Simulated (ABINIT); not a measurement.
CrB2:

```
Cr B
1.0
     2.97000    0.00000    0.00000
    -1.48500    2.57210    0.00000
     0.00000    0.00000    3.07000
Cr B
1 2
Cartesian
  0.0000 0.0000 0.0000
  1.4850 0.8574 1.5350
  0.0000 1.7147 1.5350
```

Base run:

| Item | Value |
| --- | --- |
| Program | ABINIT 10.8.3 (patched build) |
| Functional | LDA |
| Potentials or basis | JTH PAW LDA v2.0 |
| Cutoff | 626 eV |
| k mesh | 8 × 8 × 7 |
| Occupations | fermi-dirac, width 0.05 eV |
| Spin | collinear spin, ferromagnetic start |
| Starting moments | [3.0, 0.0, 0.0] μB |

Its results: band gap on the k mesh none (metal or under the smearing width); pressure -18.4 GPa; net moment 0.81 μB per cell; site moments Cr +0.78; B -0.01 μB.

After a change of settings the same cell gave: band gap on the k mesh none (metal or under the smearing width); pressure -16.3 GPa; net moment 1.23 μB per cell; site moments Cr +1.17; B -0.01 μB. Which change was it?
A. functional from LDA to PBE; potentials or basis from JTH PAW LDA v2.0 to JTH PAW PBE v2.0
B. functional from LDA to PBEsol; potentials or basis from JTH PAW LDA v2.0 to JTH PAW PBE v2.0
C. k mesh from 8 × 8 × 7 to 6 × 6 × 5
D. k mesh from 8 × 8 × 7 to 4 × 4 × 4

C.

Caveats: some runs use coarse meshes; so large a pressure means that the cell lies far from this level's equilibrium, or that cutoff or potentials fall short; a cell with one magnetic atom can't hold antiferromagnetic order, which such compounds often take; the atomic spheres overlap.

Wall time of the runs with 3 atoms in the input: LDA single point (3 runs), 17 to 50 s each; PBE single point, 62 s; PBEsol single point, 93 s. They ran on one thread of Arm Neoverse V1. Launch command: `abinit run.abi > log 2>&1`. The times give a sense of scale, and aren't a controlled comparison. The hosts were shared with other jobs.
